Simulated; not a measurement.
Crystal: NbRh.

```
Rh Nb
1.0
     2.84200    0.00000    0.00000
     0.00000    2.84200    0.00000
     0.00000    0.00000    3.80900
Rh Nb
1 1
Cartesian
  1.4210 1.4210 1.9045
  0.0000 0.0000 0.0000
```

Base run:

```yaml
Program: an electronic-structure code
Functional: LDA
Potentials_or_basis: built-in PAW
Cutoff: 420 eV
Density_cutoff: 1680 eV
k_mesh: 7 × 7 × 5
Occupations: fermi-dirac, width 0.05 eV
Spin: spin-orbit coupling, no magnetisation
```

Its results: band gap on the k mesh none (metal or under the smearing width); pressure -5.4 GPa.

**Question.** After a change of settings the same cell gave: band gap on the k mesh none (metal or under the smearing width); pressure 4.3 GPa. Which change was it?
A. functional from LDA to PBEsol; k mesh from 7 × 7 × 5 to 9 × 9 × 7
B. k mesh from 7 × 7 × 5 to 9 × 9 × 7; spin from spin-orbit coupling, no magnetisation to no spin polarisation; potential files from those of the base run to others of the same set
C. functional from LDA to PBEsol
D. functional from LDA to r2SCAN; cutoff from 420 eV to 500 eV; density cutoff from 1680 eV to 2000 eV

**Answer.** D.

Caveats: the PAW data sets come from PBE, with cores solved anew for the run's functional, which leaves a small shift of forces and pressure.

Not every run made on this cell is shown here.

Wall times with 2 atoms in the input: LDA band structure, 2.5 s; LDA band structure with spin-orbit coupling, 11 s; PBEsol band structure with spin-orbit coupling (2 runs), 17 to 18 s each; r2SCAN band structure with spin-orbit coupling, 32 s. They ran on 2 threads of Arm Neoverse V1 or Arm Neoverse V2. The times give a sense of scale, and aren't a controlled comparison. The hosts were shared, and the program was a development build.
